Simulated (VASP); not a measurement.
# InAs (F-43m) in VASP: further runs, part 2 of 2

VASP 6.6.1. Earlier steps stand in the parts before.

## (5) RPA correlation energy, PBE

File POSCAR:

```
InAs
1.0
    0.0000000000      3.0180000000      3.0180000000
    3.0180000000      0.0000000000      3.0180000000
    3.0180000000      3.0180000000      0.0000000000
In As
1 1
Direct
    0.0000000000      0.0000000000      0.0000000000
    0.7500000000      0.7500000000      0.7500000000
```

File INCAR.step1:

```
ALGO = Fast ; EDIFF = 1E-8
ENCUT = 350 ; GGA = PE
ISMEAR = 0 ; LASPH = T
LCHARG = F ; LREAL = F
LWAVE = T ; NELM = 80
PREC = Accurate ; SIGMA = 0.05
```

File INCAR.step2:

```
AEXX = 1.0 ; AGGAC = 0.0
ALDAC = 0.0 ; ALGO = EIGENVAL
EDIFF = 1E-8 ; ENCUT = 350
GGA = PE ; ISMEAR = 0
ISTART = 1 ; LASPH = T
LCHARG = F ; LHFCALC = T
LREAL = F ; LWAVE = F
NELM = 1 ; PREC = Accurate
PRECFOCK = Fast ; SIGMA = 0.05
```

File INCAR.step3:

```
ALGO = Exact ; EDIFF = 1E-8
ENCUT = 350 ; GGA = PE
ISMEAR = 0 ; ISTART = 1
LASPH = T ; LCHARG = F
LOPTICS = T ; LREAL = F
LWAVE = T ; NBANDS = 869
NELM = 1 ; PREC = Accurate
SIGMA = 0.05
```

File INCAR.step4:

```
ALGO = ACFDT ; EDIFF = 1E-8
ENCUT = 350 ; ENCUTGW = 200
GGA = PE ; ISMEAR = 0
ISTART = 1 ; LASPH = T
LCHARG = F ; LREAL = F
LWAVE = F ; NBANDS = 869
NELM = 80 ; NOMEGA = 12
PREC = Accurate ; PRECFOCK = Fast
SIGMA = 0.05
```

File KPOINTS:

```
k-points
0
Gamma
  4 4 4
```

Potentials or basis: VASP PAW PBE potentials, release 64 (In_d_GW, As_GW).

On the command line:

```console
$ cat potpaw_PBE.64/In_d_GW/POTCAR potpaw_PBE.64/As_GW/POTCAR > POTCAR
$ cp INCAR.step1 INCAR
$ mpirun -np 1 vasp_std > vasp.out
$ cp INCAR.step2 INCAR
$ mpirun -np 1 vasp_std > vasp.out
$ cp INCAR.step3 INCAR
$ mpirun -np 1 vasp_std > vasp.out
$ cp INCAR.step4 INCAR
$ mpirun -np 1 vasp_std > vasp.out
```

OUTCAR:

```text
EDIFF = 1E-8
   ENCUT = 350
   ENCUTGW = 200
   GGA = PE
   ISMEAR = 0
   ISTART = 1
   LASPH = T
   LREAL = F
   NELM = 80
   PREC = Accurate
   PRECFOCK = Fast

 ion  position               nearest neighbor table
   1  0.000  0.000  0.000-   2 2.61   2 2.61   2 2.61   2 2.61
   2  0.750  0.750  0.750-   1 2.61   1 2.61   1 2.61   1 2.61

  LATTYP: Found a face centered cubic cell.
 ALAT       =     6.0360000000

  Lattice vectors:

 A1 = (   0.0000000000,   3.0180000000,   3.0180000000)
 A2 = (   3.0180000000,   0.0000000000,   3.0180000000)
 A3 = (   3.0180000000,   3.0180000000,   0.0000000000)

Analysis of symmetry for initial positions (statically):
[... 138 lines left out ...]
   NKREDY  =     1    reduce k-point grid by
   NKREDZ  =     1    reduce k-point grid by
   AEXX    =    1.0000 exact exchange contribution
   HFSCREEN=    0.0000 screening length (either q_TF or 0.3 A-1)
   HFSCREENC=   0.0000 screening length for correlation (either q_TF or 0.3 A-1)
   ENCUTFOCK=  -1.0 apply spherical cutoff to Coloumb kernel
   IVDW    =     0    specifies the selected vdW correction
   LEPSILON=     F    determine dielectric tensor
   LRPA    =     F    only Hartree local field effects (RPA)
   LRPAFORCE           =     F    calculate RPA forces
   ENCUTGW             = 200.0    cutoff for response function in eV
   ENCUTGWSOFT         = 160.0    soft cutoff for Coulomb kernel in GW response function in eV
   ENCUTLF             =  -1.0    cutoff for local field effects
   NELMGW              =     1    number of iterations in solving QP/BSE equation
   NELMHF              =     1    number of iterations in the inner HF iteration
   NKREDLFX            =     1    NKREDLFY  =   1   NKREDLFZ  =   1
 non-spin polarized calculation
 Gauss-broadening in eV      SIGMA  =   0.05
  energy-cutoff  :      350.00
  volume of cell :       54.98
 maximum number of plane-waves:       869
 NGX is ok and might be reduce to    28
  NGX = 16; NGY = 16; NGZ = 16
   NGX = 13   NGY = 13   NGZ = 13
 maximum number of plane-waves:       360

      cutoff energy     smooth cutoff   RPA   correlation   Hartree contr. to MP2
---------------------------------------------------------------------------------
            200.000           160.000      -23.7772760939      -95.9928637509
            190.476           152.381      -23.6234040679      -95.7990675998
            181.406           145.125      -23.4546818237      -95.5838579509
            172.768           138.214      -23.2714548852      -95.3474843440
            164.541           131.632      -23.0745984489      -95.0907985024
            156.705           125.364      -22.8612166908      -94.8098796388
            149.243           119.394      -22.6350581288      -94.5094625534
            142.136           113.709      -22.3928633880      -94.1849082180
  linear regression
  converged value                          -25.8539876835      -98.7149757260
```

OUTCAR.step2:

```text
AEXX = 1.0
   EDIFF = 1E-8
   ENCUT = 350
   GGA = PE
   ISMEAR = 0
   ISTART = 1
[... 335 lines left out ...]
      0.00000      0.00000      0.00000         0.000000      0.000000      0.000000
      4.52700      4.52700      4.52700        -0.000000     -0.000000     -0.000000
 -----------------------------------------------------------------------------------
    total drift:                               -0.000003      0.000004      0.000002

  FREE ENERGIE OF THE ION-ELECTRON SYSTEM (eV)
  ---------------------------------------------------
  free  energy   TOTEN  =       -14.1842248878 eV

  energy  without entropy=      -14.1830197134  energy(sigma->0) =      -14.18362230
```

What came out:

* Band gap on the k mesh, mean-field level: none (metal or under the smearing width)
* RPA correlation energy: -12.927 eV/atom
* RPA total energy per cell: -40.038 eV
* RPA correlation energy per cell: -25.854 eV

Caveat: the k mesh is coarse (spacing up to 0.45 Å⁻¹), so the values aren't converged; the ground state has no gap, which makes the many-body step unreliable; this crystal is a semiconductor, whose small gap the functional closes, so the metal is an error of the method.

## (6) Summary

| task | level | potentials or basis | cell | cutoff (eV) | smearing | grid for exact exchange (PRECFOCK) | exchange at q = 0 | cutoff of the response function | frequency points | gap on the mesh (eV) | pressure (GPa) |
| --- | --- | --- | --- | --- | --- | --- | --- | --- | --- | --- | --- |
| density of states | B3LYP+D2 | VASP PAW PBE potentials, release 64 (In_d, As) | volume scaled by 0.92 | 520 | tetrahedron | Fast | truncated | - | - | 1.37 | 5.5 |
| density of states | r2SCAN0 | VASP PAW PBE potentials, release 64 (In_d, As) | atoms moved at random, drawn with an rms of 0.05 Å | 520 | tetrahedron | Fast | default | - | - | 1.52 | 0.8 |
| RPA correlation energy | PBE | VASP PAW PBE potentials, release 64 (In_d_GW, As_GW) | as given | 350 | gaussian 0.05 eV | - | - | 200 | 12 | - | - |

Alike in all rows: no spin polarisation; k mesh 4 × 4 × 4; the mesh is coarse, so values aren't converged.

Caveats: all runs use coarse meshes; the PAW data sets were made with another functional, which shifts forces and pressure a little (some runs); spin-orbit coupling is left out, which moves the levels of the heavy elements (some runs); the ground state has no gap, which makes the many-body step unreliable (some runs); this crystal is a semiconductor, whose small gap the functional closes, so the metal is an error of the method (some runs).

Total energies depend on the potentials used, so only differences within one code and one set of settings carry meaning.
